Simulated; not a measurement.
## Donors, acceptors and traps in MoTe₂ (P-3m1)

Plane-wave DFT, PBE+D3(BJ), scalar-relativistic PAW potentials, cutoff 420 eV, no spin-orbit coupling; collinear spin where a cell may carry moments. Host MoTe₂ (P-3m1)*, Kohn–Sham gap 0.60 eV. Supercells of the given numbers of host atoms, atoms relaxed at the host's cell, one site and start each; cells this small leave errors of tenths of an eV. Charged cells carry image-charge and alignment terms; levels count from the valence band top. A star marks a structure that wasn't matched here to a measured phase, so it may never have been made and needn't be stable; unstarred phases aren't always the most stable ones.

| defect | host atoms | levels between neighbouring charges (eV) |
| --- | --- | --- |
| I on a Te site (d) | 24 | (+1/0) over the conduction bottom, (0/-1) over the conduction bottom |
| O on a Te site (d) | 24 | (+1/0) under the valence top, (0/-1) over the conduction bottom |
| Re on a Mo site (d) | 24 | (+1/0) 0.53, (0/-1) over the conduction bottom |
| Sb on a Te site (d) | 24 | (+1/0) under the valence top, (0/-1) 0.12 |
| Ti on a Te site (d) | 24 | (+1/0) 0.07, (0/-1) over the conduction bottom |
| Co on a Te site (d) | 42 | (+1/0) at the valence top, (0/-1) over the conduction bottom |

**Question.** Which charge does each defect take with the Fermi level 0.1 eV inside either band edge, and what does it do to the carriers?

**Answer.** A charge q is lowest where E(q) + qE_F is least, so a level marks the Fermi energy at which two charges cost the same; where a level to a lower charge lies under the one before it, the charge between is skipped.
- I on a Te site (d): +1 near the valence top, +1 near the conduction bottom; donor with its level within 0.2 eV of the conduction band or above it (partly filled band).
- O on a Te site (d): 0 near the valence top, 0 near the conduction bottom; neutral across this gap.
- Re on a Mo site (d): +1 near the valence top, +1 near the conduction bottom; donor with its level within 0.2 eV of the conduction band or above it (partly filled band).
- Sb on a Te site (d): 0 near the valence top, -1 near the conduction bottom; acceptor with its level within 0.2 eV of the valence band or below it (partly filled band).
- Ti on a Te site (d): 0 near the valence top, 0 near the conduction bottom; neutral across this gap.
- Co on a Te site (d): 0 near the valence top, 0 near the conduction bottom; neutral across this gap (partly filled band).

Where marked, a charge state leaves a partly filled band, of the host or of a defect level that is degenerate or spread by the small cell, so the level is doubtful. Only the charges computed compete, so others of either sign may be missing and a defect may be amphoteric. A level outside the gap means that the carrier costs less in a host band than on the defect. Shallow levels can't be resolved in cells this small, and a functional that widens the gap moves the band edges away from deep levels, so a level near an edge here may be deep in the real crystal.

Spin-orbit coupling, left out, matters for the members with heavy elements.

Cost: about 610 core-minutes for the runs cited, on Intel Xeon Platinum 8223CL (Skylake/Cascade Lake), Arm Neoverse V2, Intel Xeon 6975P-C (Granite Rapids) and other processors (shared hosts).